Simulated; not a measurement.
**SrCd2As2 (P-3m1) under strain**

SrCd2As2 (P-3m1) from a database structure, relaxed with r2SCAN in a plane-wave code. The symmetry is P-3m1 (No. 164, trigonal); a = 4.478 Å, c = 7.448 Å in the conventional setting, 25.87 Å³ an atom. Sr is surrounded by 6 As at 3.19 Å; Cd is surrounded by 4 As at 2.73–2.84 Å; As is surrounded by 4 Cd at 2.73–2.84 Å and 3 Sr at 3.19 Å.

The axes x, y and z are those of this cell:
```
Sr Cd As
1.0
     4.47783    0.00000    0.00000
    -2.23891    3.87791    0.00000
     0.00000    0.00000    7.44829
Sr Cd As
1 2 2
Direct
  0.00000 0.00000 0.00000
  0.33333 0.66667 0.63193
  0.66667 0.33333 0.36807
  0.66667 0.33333 0.74882
  0.33333 0.66667 0.25118
```

Unstrained: r2SCAN gives a direct gap of 0.673 eV at Γ. HSE06 gives a direct gap of 0.871 eV at Γ. Meshes: r2SCAN 6×6×4, HSE06 6×6×2. Strains are changes of length per length. After each strain the atoms were relaxed again with r2SCAN within the symmetry that the strain leaves, so tilts or polar shifts that break it weren't tested; points keep the names that they have in the unstrained zone. Spin-unpolarised throughout; all numbers are computed.

Changes of the least gap in eV (an overlap counts as a negative gap):
```tsv
strain	volume change (%)	space group	r2SCAN	HSE06	energy rise, r2SCAN (meV/atom)
biaxial +3.95 % in x and y, z held	+8.1	P-3m1	-0.345	-0.373	31.2
isotropic +2.69 % on every length	+8.3	P-3m1	-0.257	-0.290	25.6
epitaxial -5.21 % in the xy plane, free normal strain +3.63 %	-6.9	P-3m1	-0.159	-0.134	59.6
```

Biaxial +3.95 % in x and y, z held. HSE06: the gap goes from 0.871 to 0.498 eV (-0.373 eV); with r2SCAN the top three valence levels at Γ, grouped 2+1 from the top over 123 meV, become 1+2 over 93 meV. Stress change with r2SCAN, compression positive: xx -4.41, yy -4.41, zz -1.85 GPa.

Isotropic +2.69 % on every length. HSE06: the gap goes from 0.871 to 0.581 eV (-0.290 eV); with r2SCAN the top three valence levels at Γ, grouped 2+1 from the top over 123 meV, become 2+1 over 49 meV. Stress change with r2SCAN, compression positive: xx -3.70, yy -3.70, zz -3.23 GPa. For HSE06, dE_g/d ln V = -3.6 eV over this step.

Epitaxial -5.21 % in the xy plane, free normal strain +3.63 %. HSE06: the gap goes from 0.871 to 0.737 eV (-0.134 eV). Stress change with r2SCAN, compression positive: xx +7.67, yy +7.67, zz +0.01 GPa.

Spin-orbit coupling is left out.

The meshes of the hybrids are coarse, so their gaps aren't converged to the digits shown.

The splittings at Γ are without spin-orbit coupling, which exceeds them in such compounds, regroups them and changes the shifts of the gap.

Wall-clock times with 5 atoms in the input: r2SCAN single point (4 runs), 6.3 to 6.9 s each; HSE06 single point (4 runs), 76 s to 1.8 min each. They ran on 4 threads of Arm Neoverse V1. Launch command: `dft run input.yaml --threads 4 --pin off --max-ram 4608MiB --backend cpu --events-out ev --progress --plain --runs-dir out`. This isn't a like-for-like benchmark. The hosts were shared, and the program was a development build.
